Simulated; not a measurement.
**SrAgBi, relaxation**

The input file (plane waves):

```yaml
crystal:
  lattice:
    - [4.914634, 0.0, 0.0]
    - [-2.457317, 4.256198, 0.0]
    - [0.0, 0.0, 8.54719]
  atoms:
    - { symbol: Sr, position: [0.0, 0.0, 0.0] }
    - { symbol: Sr, position: [0.0, 0.0, 0.5] }
    - { symbol: Ag, position: [0.3333, 0.6667, 0.25] }
    - { symbol: Ag, position: [0.6666, 0.3333, 0.75] }
    - { symbol: Bi, position: [0.3333, 0.6667, 0.75] }
    - { symbol: Bi, position: [0.6666, 0.3333, 0.25] }
  symmetry: { tolerance: 0.0003 }
kpoints:
  mp_grid: { grid: [4, 4, 2], shift: [0, 0, 0] }
magnetization:
  spin_polarized: false
scf:
  occupations: { method: fermi_dirac }
  mixing: { algorithm: anderson, beta: 0.001, ndim: 1 }
  max_iter: 80
hamiltonian:
  pseudopotentials: { kind: paw }
  xc: r2scan
basis:
  ecutwfc: 500
output:
  forces: true
  stress: true
  eigenvalues: true
relax:
  max_steps: 40
  cell: {}
```

The command:

```bash
dft run input.yaml --threads 1 --pin off --max-ram 2560MiB --backend cpu --events-out ev --progress --plain --runs-dir out
```

Origin of the cell: a database entry, scaled a little.

The smearing width isn't typed, so it takes its default of 0.1 eV.

Output (shortened):

```
Warning: the atoms were moved onto the symmetric positions of the space group found under crystal.symmetry.tolerance 3.0e-4 (fractional; no operation is sought that the atoms, as they stand i […]
The last accepted step is kept in <dir> (removed where the run ends without a failure and the disk answers)
Pseudopotentials: kind: paw
Pseudopotential: Sr, paw, valence charge 10, recommended cutoff 500 eV (meta_gga), Sr.paw
Pseudopotential: Ag, paw, valence charge 19, recommended cutoff 500 eV (meta_gga), Ag.paw
Pseudopotential: Bi, paw, valence charge 15, recommended cutoff 500 eV (meta_gga), Bi.paw
Functional definition: r2SCAN
  exchange = r2scan_x(k0 = k0, k1 = k1, a1 = a1)
  correlation = r2scan_c
Crystal: 6 atoms, lattice volume = 178.787 Å³
Basis set: ecut = 500 eV, 4477 PW (Γ), exchange–correlation on 144×144×256 points (64 copies of the dense FFT grid, shifted against one another)
[… 13 lines left out …]
Initial density: superposition of atomic densities (neutral atoms: chi_scale 0, normalization atom), corrected by the library's trained network
Functional: x = r2scan, c = r2scan; τ floored in thin density (d = 2e-4 eV/Å³)
SCF iter   1: F=—  HF=-47144.352113 eV  Δρ=6.94e-3  dr2=1.38e-1  dr2_τ=1.46e-2
SCF iter   2: F=—  HF=-47144.453454 eV  Δρ=6.78e-3  dr2=1.38e-1  dr2_τ=2.86e-3  defer=7
SCF iter   3: F=—  HF=-47144.454005 eV  Δρ=6.78e-3  dr2=1.37e-1  dr2_τ=2.80e-3  defer=7
SCF iter   4: F=—  HF=-47144.453943 eV  Δρ=6.77e-3  dr2=1.37e-1  dr2_τ=2.82e-3  defer=7
[… 30 lines left out …]
SCF iter  35: F=—  HF=-47144.425939 eV  Δρ=2.08e-4  dr2=9.31e-5  dr2_τ=3.92e-6
SCF iter  36: F=—  HF=-47144.425912 eV  Δρ=2.36e-5  dr2=2.29e-6  dr2_τ=2.81e-8
SCF iter  37: F=-47144.425911 eV  HF=-47144.425911 eV  Δρ=4.39e-6  dr2=2.61e-8  dr2_τ=1.92e-9
SCF iter  38: F=-47144.425911 eV  HF=-47144.425911 eV  Δρ=4.38e-6  dr2=2.60e-8  dr2_τ=1.91e-9
relax step   1: F+E_penalty+E_count = -47144.425911 eV  Δ(F+E_penalty+E_count) = +0.000e0 eV  max|allowed force component| = 2.436e-16 eV/Å  Δτ_max = 0.0000 Å  P = +0.372 GPa  Ω = 178.787 Å³ […]
relax step   2: F+E_penalty+E_count = -47144.430993 eV  Δ(F+E_penalty+E_count) = -5.082e-3 eV  max|allowed force component| = 5.860e-17 eV/Å  Δτ_max = 0.0000 Å  P = +0.020 GPa  Ω = 180.933 Å³ […]
relax step   3: F+E_penalty+E_count = -47144.431196 eV  Δ(F+E_penalty+E_count) = -2.036e-4 eV  max|allowed force component| = 1.079e-16 eV/Å  Δτ_max = 0.0000 Å  P = +0.019 GPa  Ω = 181.214 Å³ […]
relax step   4: F+E_penalty+E_count = -47144.431703 eV  Δ(F+E_penalty+E_count) = -5.065e-4 eV  max|allowed force component| = 1.079e-16 eV/Å  Δτ_max = 0.0000 Å  P = +0.022 GPa  Ω = 181.214 Å³  stress off target by 2.91e-2 GPa […]
SCF 4 converged in 37 iterations: F = -47144.431703 eV  dr2 = 2.47e-12
basis re-selected at this cell: Δ(F+E_penalty+E_count) = -5.065e-4 eV, ΔP = +0.003 GPa vs the last step (what re-selecting the basis moved, of the pressure what is left beyond the Pulay corre […]
SCF converged after 37 iterations
Free energy (F): -47144.431703 eV
Harris-Foulkes:  -47144.431703 eV  (|F-HF|=2.18e-11)
Internal energy: -47144.410011 eV  (E = F + TS)
E sigma→0 (E₀):  -47144.420857 eV
Entropy (-TS):   -0.021692 eV (-3.615 meV/atom)
[… 22 lines left out …]
  atom   4  Ag    -0.000000     0.000000     0.000000
  atom   5  Bi     0.000000    -0.000000     0.000000
  atom   6  Bi     0.000000     0.000000     0.000000
  max |Σ_I F_I| component: 7.40e-17 eV/Å
--- Stress (GPa, compression-positive) ---
        0.029097       0.000000       0.000000
        0.000000       0.029097       0.000000
        0.000000       0.000000       0.007507
  P = ⅓ Tr σ = 0.0219 GPa (0.219 kbar)
--- Relaxed structure (3 steps of the walk, 3 accepted, 1 SCFs on fresh bases) ---
  F+E_penalty+E_count = -47144.431703 eV   max|allowed force component| = 1.079e-16 eV/Å   (the final SCF, on the basis selected at the relaxed cell)
```

Question: Why shouldn't this run be trusted?

Answer: It holds mixing far too weak: `scf.mixing` typed as { algorithm: anderson, beta: 0.001, ndim: 1 }. Self-consistency was reached. It reached the result of a sound input all the same, in 145 SCF iterations against 25.

The run took 3.5 min on 1 thread of Arm Neoverse V2, on a shared host, peak memory 0.81 GiB, from the program's own first density.
